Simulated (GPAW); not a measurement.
# SiO2 (Cristobalite) (P4_12_12) in GPAW: single point with TB-mBJ

Aim: the single point of SiO2 (Cristobalite) with TB-mBJ.

Program: GPAW 26.7.0. These are calculated values, not measurements. Logs are shortened: lines on timing, memory, paths and dates and some standing lists are left out, and cuts for length are marked. The log counts tension as positive stress, the text compression.

## (1) The crystal as given

Symmetry: P4_12_12, No. 92, tetragonal system. The conventional cell has a = 4.982 Å, b = 4.982 Å, c = 6.963 Å, α = 90.00°, β = 90.00°, γ = 90.00°. Si (site symmetry 2) has 4 O at 1.60 to 1.61 Å as nearest neighbours. Around O (site symmetry 1) lie 2 Si at 1.60 to 1.61 Å.

## (2) Single point, TB-mBJ

run.py reads:

```python
from ase import Atoms
from ase.dft.bandgap import bandgap
from ase.io import write
from gpaw import GPAW, PW

atoms = Atoms(['Si', 'Si', 'Si', 'Si', 'O', 'O', 'O', 'O', 'O', 'O', 'O', 'O'],
              cell=[[4.982, 0.0, 0.0],
                    [0.0, 4.982, 0.0],
                    [0.0, 0.0, 6.963]],
              scaled_positions=[[0.79897, 0.20103, 0.75],
                                [0.70103, 0.70103, 0.5],
                                [0.20103, 0.79897, 0.25],
                                [0.29897, 0.29897, 0.0],
                                [0.10347, 0.23989, 0.82187],
                                [0.26011, 0.60347, 0.07187],
                                [0.89653, 0.76011, 0.32187],
                                [0.73989, 0.39653, 0.57187],
                                [0.60347, 0.26011, 0.92813],
                                [0.76011, 0.89653, 0.67813],
                                [0.39653, 0.73989, 0.42813],
                                [0.23989, 0.10347, 0.17813]],
              pbc=True)

calc = GPAW(mode=PW(800),
            xc='TB09',
            kpts={'size': (4, 4, 4), 'gamma': True},
            occupations={'name': 'fermi-dirac', 'width': 0.05},
            nbands=56,
            convergence={'density': 1e-05, 'energy': 1e-05},
            eigensolver='cg',
            maxiter=150,
            txt='gpaw.txt')
atoms.calc = calc
energy = atoms.get_potential_energy()
calc.write('gs.gpw')
write('result.traj', atoms)
print('Fermi level:', round(calc.get_fermi_level(), 4), 'eV')
print(f'Gap: {bandgap(calc)[0]:.4f} eV, direct: {bandgap(calc, direct=True)[0]:.4f} eV')
```

Potentials or basis: GPAW PAW data sets for LDA (gpaw-data 1.2.1), pw.

Started as:

```bash
$ OMP_NUM_THREADS=1 python run.py
```

gpaw.txt:

```text
___ ___ ___ _ _ _
 |   |   |_  | | | |
 | | | | | . | | | |
 |__ |  _|___|_____|  26.7.0
 |___|_|

Input parameters:
  convergence: {density: 1e-05,
                energy: 1e-05}
  eigensolver: cg
  kpts: {gamma: True,
         size: (4, 4, 4)}
  maxiter: 150
  mode: {ecut: 800.0,
         name: pw}
  nbands: 56
  occupations: {name: fermi-dirac,
                width: 0.05}
  xc: TB09

System changes: positions, numbers, cell, pbc, initial_charges, initial_magmoms

Initialize ...

species:
  Si:
    name:    Silicon
    Z:       14.0
    valence: 4
    core:    10
    charge:  0.0  # [|e|]
    compensation charges:
      type: gauss
      rc: 0.33  # [Å]
      lmax: 2
    cutoffs:
      filter: 1.86  # [Å]
      core: 2.06  # [Å]
    projectors
    | kind |    occ | energy [eV] | rcut [Å] |
    |------|--------|-------------|----------|
    |   3s |  2.000 |     -10.878 |    1.058 |
    |   3p |  2.000 |      -4.162 |    1.058 |
    |    s |        |      16.334 |    1.058 |
    |    p |        |      23.049 |    1.058 |
    |    d |        |       0.000 |    1.058 |

    Using partial waves for Si as LCAO basis

  O:
    name:    Oxygen
    Z:       8.0
    valence: 6
    core:    2
    charge:  0.0  # [|e|]
    compensation charges:
      type: gauss
      rc: 0.21  # [Å]
      lmax: 2
    cutoffs:
      filter: 1.17  # [Å]
      core: 0.83  # [Å]
    projectors
    | kind |    occ | energy [eV] | rcut [Å] |
    |------|--------|-------------|----------|
    |   2s |  2.000 |     -23.752 |    0.688 |
    |   2p |  4.000 |      -9.195 |    0.598 |
    |    s |        |       3.459 |    0.688 |
    |    p |        |      18.016 |    0.598 |
    |    d |        |       0.000 |    0.619 |

    Using partial waves for O as LCAO basis

Reference energy: -47658.117279  # eV

Spin-paired calculation

Convergence criteria:
 Maximum [total energy] change in last 3 cyles: 1e-05 eV / valence electron
 Maximum integral of absolute [dens]ity change: 1e-05 electrons / valence electron
 Maximum integral of absolute [eigenst]ate change: 4e-08 eV^2 / valence electron
 Maximum number of scf [iter]ations: 150
 (Square brackets indicate name in SCF output, whereas a 'c' in
 the SCF output indicates the quantity has converged.)

Symmetries present (total): 2

  ( 1  0  0)  ( 0  1  0)
  ( 0  1  0)  ( 1  0  0)
  ( 0  0  1)  ( 0  0 -1)

64 k-points: 4 x 4 x 4 Monkhorst-Pack grid + [1/8,1/8,1/8]
24 k-points in the irreducible part of the Brillouin zone
       k-points in crystal coordinates                weights
   0:     0.00000000    0.00000000    0.00000000          1/64
   1:     0.00000000    0.00000000    0.25000000          2/64
   2:     0.00000000    0.00000000    0.50000000          1/64
   3:     0.25000000   -0.25000000   -0.25000000          2/64
   4:     0.25000000   -0.25000000    0.00000000          2/64
   5:     0.25000000   -0.25000000    0.25000000          2/64
   6:     0.25000000   -0.25000000    0.50000000          2/64
   7:     0.25000000    0.00000000   -0.25000000          4/64
   8:     0.25000000    0.00000000    0.00000000          4/64
   9:     0.25000000    0.00000000    0.25000000          4/64
          ...
  23:     0.50000000    0.50000000    0.50000000          1/64

Wave functions: Plane wave expansion
  Cutoff energy: 800.000 eV
  Number of coefficients (min, max): 8832, 8920
  Pulay-stress correction: 0.000000 eV/Ang^3 (de/decut=0.000000)
  Using FFTW library
  ScaLapack parameters: grid=1x1, blocksize=None
  Wavefunction extrapolation:
    Improved wavefunction reuse through dual PAW basis

Occupation numbers: Fermi-Dirac:
  width: 0.0500  # eV

Eigensolver
   CG(niter=4, rtol=3.0e-01)

Densities:
  Coarse grid: 35*35*48 grid
  Fine grid: 70*70*96 grid
  Total Charge: 0.000000

Density mixing:
  Method: separate
  Backend: msr1
  Linear mixing parameter: 0.05
  old densities: 10
  Width of damping distribution: 1.1
  Damping of long wavelength oscillations: 20

Hamiltonian:
  XC and Coulomb potentials evaluated on a 70*70*96 grid
  Using the TB09 Exchange-Correlation functional
  External potential:
    NoExternalPotential

XC parameters: TB09 with 2 nearest neighbor stencil

Number of atoms: 12
Number of atomic orbitals: 48
Number of bands in calculation: 56
Number of valence electrons: 64
Bands to converge: occupied

... initialized

Initializing position-dependent things.

Density initialized from atomic densities
Creating initial wave functions:
  48 bands from LCAO basis set
  8 bands from random numbers

    .-----------.
   /|           |
  / |           |
 *  |    O   O  |
 | O|           |
 |  |      Sii  |
 |  |   O  O    |
 |  | Si      O |
 |  |           |
 |  .-----------.
 | /O O        /
 |/  Si       /
 *-----------*

Atomic positions and initial magnetic moments

Positions:
   0 Si     3.980469    1.001531    5.222250    ( 0.0000,  0.0000,  0.0000)
   1 Si     3.492531    3.492531    3.481500    ( 0.0000,  0.0000,  0.0000)
   2 Si     1.001531    3.980469    1.740750    ( 0.0000,  0.0000,  0.0000)
   3 Si     1.489469    1.489469    0.000000    ( 0.0000,  0.0000,  0.0000)
   4 O      0.515488    1.195132    5.722681    ( 0.0000,  0.0000,  0.0000)
   5 O      1.295868    3.006488    0.500431    ( 0.0000,  0.0000,  0.0000)
   6 O      4.466512    3.786868    2.241181    ( 0.0000,  0.0000,  0.0000)
   7 O      3.686132    1.975512    3.981931    ( 0.0000,  0.0000,  0.0000)
   8 O      3.006488    1.295868    6.462569    ( 0.0000,  0.0000,  0.0000)
   9 O      3.786868    4.466512    4.721819    ( 0.0000,  0.0000,  0.0000)
  10 O      1.975512    3.686132    2.981069    ( 0.0000,  0.0000,  0.0000)
  11 O      1.195132    0.515488    1.240319    ( 0.0000,  0.0000,  0.0000)

Unit cell:
           periodic     x           y           z      points  spacing
  1. axis:    yes    4.982000    0.000000    0.000000    35     0.1423
  2. axis:    yes    0.000000    4.982000    0.000000    35     0.1423
  3. axis:    yes    0.000000    0.000000    6.963000    48     0.1451

  Lengths:   4.982000   4.982000   6.963000
  Angles:   90.000000  90.000000  90.000000

Effective grid spacing dv^(1/3) = 0.1432

iter:   1  3755.837874
iter:   2  3803.071531   +1.27  -0.59
iter:   3  3794.750234   +0.57  -0.87
iter:   4  3815.382092   -0.12  -0.81
iter:   5  3832.809279   -0.07  -1.02
iter:   6  3847.416225   -0.40  -1.22
iter:   7  3850.850440   -1.32  -1.47
iter:   8  3850.688078   -1.46  -1.69
iter:   9  3852.547230   -2.15  -1.69
iter:  10  3855.944398   -1.27  -1.78
[... 49 further cycles ...]
iter:  60  3861.380973   -7.51c -5.36c
iter:  61  3861.386253   -7.38  -5.24c
iter:  62  3861.380159   -7.34  -5.27c
iter:  63  3861.387157   -7.34  -5.11c
iter:  64  3861.381482   -7.54c -5.13c
iter:  65  3861.386807   -7.52c -5.17c
iter:  66  3861.381140   -7.56c -5.23c
iter:  67  3861.382785   -7.73c -5.09c
iter:  68  3861.383038   -8.32c -5.76c
iter:  69  3861.383389c  -8.60c -5.69c

Converged after 69 iterations.

Dipole moment: (-0.000000, -0.000000, 0.000000) |e|*Ang

Energy contributions relative to reference atoms: (reference = -47658.117279)

Kinetic:        +23.974724
Potential:      +15.715257
External:        +0.000000
XC:            +3824.834564
Entropy (-ST):   -0.000000
Local:           -3.141157
SIC:             +0.000000
--------------------------
Free energy:   +3861.383389
Extrapolated:  +3861.383389

Showing only first 2 kpts
 Kpt  Band  Eigenvalues  Occupancy
  0    30      1.22417    2.00000
  0    31      1.50058    2.00000
  0    32     10.51243    0.00000
  0    33     13.34912    0.00000

  1    30      1.20081    2.00000
  1    31      1.40109    2.00000
  1    32     10.81571    0.00000
  1    33     12.71190    0.00000

Fermi level: 2.58523

Gap: 9.012 eV
Transition (v -> c):
  (s=0, k=0, n=31, [0.00, 0.00, 0.00]) -> (s=0, k=0, n=32, [0.00, 0.00, 0.00])
No difference between direct/indirect transitions
Writing to gs.gpw (mode='')
```

Run time: 31 min. Hardware: 1 thread of Arm Neoverse V2, shared host; peak memory 0.6 GiB.

Results:

```
Band gap on the k mesh : 9.01 eV, direct
```

Caveat: a model potential gives levels but no total energy; the cell was measured hot, at 340 K.
